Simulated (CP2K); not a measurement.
# LaTe: relaxation of cell and atoms with revPBE

Crystal: LaTe.

```
La Te
1.0
     4.55094    0.00000    0.00000
     2.27547    3.94123    0.00000
     2.27547    1.31374    3.71583
La Te
1 1
Direct
  0.00000 0.00000 0.00000
  0.50000 0.50000 0.50000
```

```yaml
Program: CP2K 2026.2
Task: relaxation of cell and atoms
Functional: revPBE
Potentials_or_basis: GTH_POTENTIALS La GTH-PBE-q11; POTENTIAL_UZH Te GTH-PBE-q6; TZVP-MOLOPT-SR-GTH, TZVP-MOLOPT-PBE-GTH basis
Density_cutoff: 6123 eV
k_mesh: 7 × 7 × 7
Occupations: fermi-dirac, width 0.05 eV
Spin: no spin polarisation
SCF_solver: diagonalisation with k points
Quickstep_method: GPW
EPS_DEFAULT: 1.0E-10
EPS_SCF: 1.0E-6
MAX_SCF: 100
SCF_GUESS: ATOMIC
Mesh_centred_on_Gamma: yes
CHOLESKY: OFF
EPS_EIGVAL: 1.0E-7
MIXING_METHOD: BROYDEN_MIXING
MIXING_ALPHA: 0.4
NBUFFER: 8
NGRIDS: 4
EXTRAPOLATION: USE_PREV_P
Basis_sets: La TZVP-MOLOPT-SR-GTH-q11, Te TZVP-MOLOPT-PBE-GTH-q6
Potentials: La GTH-PBE-q11 of GTH_POTENTIALS, Te GTH-PBE-q6 of POTENTIAL_UZH
ADDED_MOS: "[15]"
Optimiser: BFGS
Most_steps: 40
KEEP_SPACE_GROUP: yes
Force_threshold_eV/A: 0.03 eV/Å
PRESSURE_TOLERANCE_bar: 300 bar
Target_pressure_GPa: 0 GPa
REL_CUTOFF_Ry: 60 Ry
MIXING_BETA_1/bohr: 1.5 1/bohr
CUTOFF_of_the_grids: 450 Ry
```

The relaxed volume is 34.95 Å³/atom. The relaxed cell is a = 4.608 Å, b = 4.608 Å, c = 4.608 Å, α = 60.55°, β = 60.41°, γ = 60.41°. The space group after relaxing (to 0.05 Å) is R-3m (No. 166). The energy gained by relaxing is 13.6 meV/atom. The ionic steps are 5, the pressure after relaxing is 0.0 GPa and the band gap on the k mesh is none (metal or under the smearing width). The mulliken charges are La +0.72; Te -0.72 e. The hirshfeld charges are La +0.13; Te -0.13 e.

The path:
```csv
step,energy change (eV),largest force (eV/Å),volume (Å³)
1,0.0000,0.0000,66.65
2,-0.0025,0.0000,66.80
3,-0.0271,0.0000,69.68
4,-0.0273,0.0000,69.90
5,-0.0273,0.0000,69.90
```

Final structure:
```
La Te
1.0
     4.60799    0.00000    0.00000
     2.27545    4.00710    0.00000
     2.27545    1.31372    3.78570
La Te
1 1
Direct
  0.00000 0.00000 0.00000
  0.50000 0.50000 0.50000
```

Levels at points of the mesh, in eV from the Fermi level:
```tsv
k point	band 4	band 5	band 6	band 7	band 8	band 9	band 10	band 11	band 12	band 13
(0.00, 0.00, 0.00)	-17.91	-12.42	-2.48	-2.47	-2.44	-0.28	-0.26	-0.19	0.32	0.32
```

Wall time 4.2 min on 1 thread of Arm Neoverse V2 (shared host), peak memory 0.41 GiB.

Caveat: Mulliken charges move with the basis; the potentials were made for another functional, which shifts forces and pressure; the basis of atomic orbitals isn't converged, which shifts pressures, moduli and gaps; the run breaks the cell's symmetry a little. Zero-point motion and thermal expansion aren't in these numbers.
